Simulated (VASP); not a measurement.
Here is a VASP 6.6.1 calculation.

INCAR

```
SYSTEM = GaSb
PREC = Accurate
ENCUT = 520
EDIFF = 1E-6
ISMEAR = 0
SIGMA = 0.1
LREAL = .FALSE.
LASPH = .TRUE.
NELM = 100
ALGO = Fast
ISIF = 2
LWAVE = .FALSE.
LCHARG = .FALSE.
GGA = PS
NBANDS = 16
```

KPOINTS

```
regular mesh
0
G
  9 9 9
  0 0 0
```

Contents of POSCAR:

```
GaSb
1.0
    4.1565024009      0.0000000000      0.0000000000
   -2.0782512005      3.5996366701      0.0000000000
    2.0782512005     -1.1998788900      3.5978042039
Ga Sb
1 1
Direct
   -0.0030161667      0.0030161667      0.0090485001
    0.7530161667      0.2469838333      0.7409514999
```

Potentials or basis: VASP PAW PBE potentials, release 64 (Ga_d, Sb).

Launch:

```console
$ cat potpaw_PBE.64/Ga_d/POTCAR potpaw_PBE.64/Sb/POTCAR > POTCAR
$ mpirun -np 1 vasp_std > vasp.out
```

(1) What does it give for the pressure?

(2) What does it give for the band gap on the k mesh?

## Answers

(1) 3.6 GPa.

(2) 0.10 eV, indirect (least direct gap 0.11 eV).

Caveat: the PAW data sets were made with another functional, which shifts forces and pressure a little; spin-orbit coupling is left out, which moves the levels of the heavy elements; an odd mesh through Γ misses points on the zone boundary, where band edges often lie.

The PBEsol single point behind this (2 atoms in its input) took 39 s of wall time on one MPI rank of Intel Xeon Platinum 8488C (Sapphire Rapids). The host was shared, so the time is rough.
